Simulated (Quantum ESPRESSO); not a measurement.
BeSe:

```
Se Be
1.0
     0.00000    2.53500    2.53500
     2.53500    0.00000    2.53500
     2.53500    2.53500    0.00000
Se Be
1 1
Direct
  0.75000 0.75000 0.75000
  0.00000 0.00000 0.00000
```

Base run:

* Program: Quantum ESPRESSO 7.5
* Functional: PBE
* Potentials or basis: GBRV 1.5 PBE
* Cutoff: 612 eV
* Density cutoff: 4898 eV
* k mesh: 6 × 6 × 6, shifted
* Occupations: fermi-dirac, width 0.05 eV
* Spin: no spin polarisation

Its results: pressure 5.6 GPa; electronic dielectric tensor (diagonal) 6.09.

Problem. The run is repeated on the same cell with these changes: functional from PBE to BLYP. What comes out?

Solution. Pressure 8.8 GPa; electronic dielectric tensor (diagonal) 5.87.

BLYP binds less tightly than PBE, so the same cell stands under more pressure.

Caveats: the cell is more than 3 GPa from zero pressure, which shifts response properties; the potentials were made for another functional, which shifts forces and pressure (some runs).

Timing: of two timed runs behind this (inputs of 2 atoms), the shorter took 2.2 min of wall time and the longer 2.3 min, on one thread of Intel Xeon at 2.5 GHz (Skylake/Cascade Lake). The hosts were shared with other jobs.
